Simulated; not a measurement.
# Te2Pt: a trial structure relaxed, part 2 of 2

Where does Te2Pt go from the start given, structure reported for this formula (P-3m1, No. 164)?

DFT PBE, scalar-relativistic, plane waves, PAW. The steps go on from the part before.

## 4. Full relaxation

The COD entry's cell or inner coordinates are ideal or old and differ from later refinements, so a difference from it is no clean test against experiment.

input.yaml reads:

```yaml
crystal:
  lattice:
    - [4.0817787028, 0.0, 0.0]
    - [-2.0408893514, 3.5349240492, 0.0]
    - [0.0, 0.0, 5.3982508486]
  atoms:
    - { symbol: Te, position: [0.3333333333, 0.6666666667, 0.2530440745] }
    - { symbol: Te, position: [0.6666666667, 0.3333333333, 0.7469559255] }
    - { symbol: Pt, position: [0.0, 0.0, 0.0] }
basis:
  ecutwfc: 420
kpoints:
  mp_grid: { grid: [12, 12, 8] }
hamiltonian:
  xc: pbe
scf:
  occupations: { method: gaussian, width: 0.1 }
output:
  forces: true
  stress: true
  eigenvalues: true
relax:
  adjacent_minimum: "off"
  f_tol: 0.01
  max_steps: 80
  cell: { stress_tol: 0.05 }
```

Log, cut to the lines that bear on the results:

```text
Warning: RAYON_NUM_THREADS=1 ignored (pool sized by the plan → 1); use --threads N
[...]
Pseudopotentials: kind: paw
Pseudopotential: Te, paw, valence charge 16, recommended cutoff 420 eV (normal), Te.paw
Pseudopotential: Pt, paw, valence charge 18, recommended cutoff 420 eV (normal), Pt.paw
Functional definition: PBE
[...]
Crystal: 3 atoms, lattice volume = 77.890 Å³
[...]
  cell:  # Å, volume = 78.0820 Å³
    - [4.088194229794923, 2.945206310079098e-33, 1.3457584558786004e-19]
    - [-2.0440971148974616, 3.5404800586073604, -6.728792279393513e-20]
    - [1.779798037930454e-19, -5.193475237284883e-33, 5.39457545793899]
  atoms:
    - { symbol: Te, position: [0.33333333333333337, 0.6666666666666667, 0.25271969534543237] }
    - { symbol: Te, position: [0.6666666666666667, 0.33333333333333337, 0.7472803046545679] }
    - { symbol: Pt, position: [-1.0154051396531046e-39, 1.513414525058247e-36, 2.263919769706678e-72] }
```

Wall time 54 s (1 thread of an Arm CPU, shared host); peak memory 0.51 GiB.

Relaxation path:

| step | energy from step 1 (eV/cell) | largest force component (eV/Å) | pressure (GPa) | volume (Å³) |
| --- | --- | --- | --- | --- |
| 1 | 0.0000 | 0.0006 | 0.19 | 77.89 |
| 2 | 0.0009 | 0.0447 | -0.23 | 78.59 |
| 3 | -0.0002 | 0.0020 | -0.02 | 78.08 |
| 4 | -0.0002 | 0.0020 | -0.02 | 78.08 |

Step 1 is the start. Step 4 repeats the geometry before it on a plane-wave basis chosen anew for that cell, so its energy need not be comparable with the rows above. The walk judges its steps with a correction for the finite basis (Pulay term) that this column leaves out, so accepted steps can climb here and lower ones be refused.

|  | before | after | change |
| --- | --- | --- | --- |
| a (Å) | 4.082 | 4.088 | +0.2 % |
| b (Å) | 4.082 | 4.088 | +0.2 % |
| c (Å) | 5.398 | 5.395 | -0.1 % |
| volume (Å³/atom) | 25.96 | 26.03 | +0.2 % |
| shortest distance (Å) | 2.724 | 2.726 | +0.1 % |
| space group (0.01 Å) | P-3m1 | P-3m1 | same |

The run keeps the 12 symmetry operations of the start, so it could not have lowered the symmetry.

## 5. Results

What follows sums up all 2 parts. Changes of volume or cell count from the first structure of part 1.

Formation energies count from the elements, computed with the same settings in runs not shown here.

```
                          quantity                                                                       value
                              cell  a = 4.088 Å, b = 4.088 Å, c = 5.395 Å, α = 90.00°, β = 90.00°, γ = 120.00°
                       space group                                                             P-3m1 (No. 164)
                            volume                                                               26.03 Å³/atom
                   gap on the mesh                                                                none (metal)
formation energy from the elements                                                              -0.388 eV/atom
```

**Reading.** The space group stayed P-3m1, and from the first guess the volume went from 24.29 to 26.03 Å³/atom. With -0.39 eV/atom it lies under the elements, which doesn't yet make it stable against other compounds of them. The runs treat Pt, Te without spin-orbit coupling.
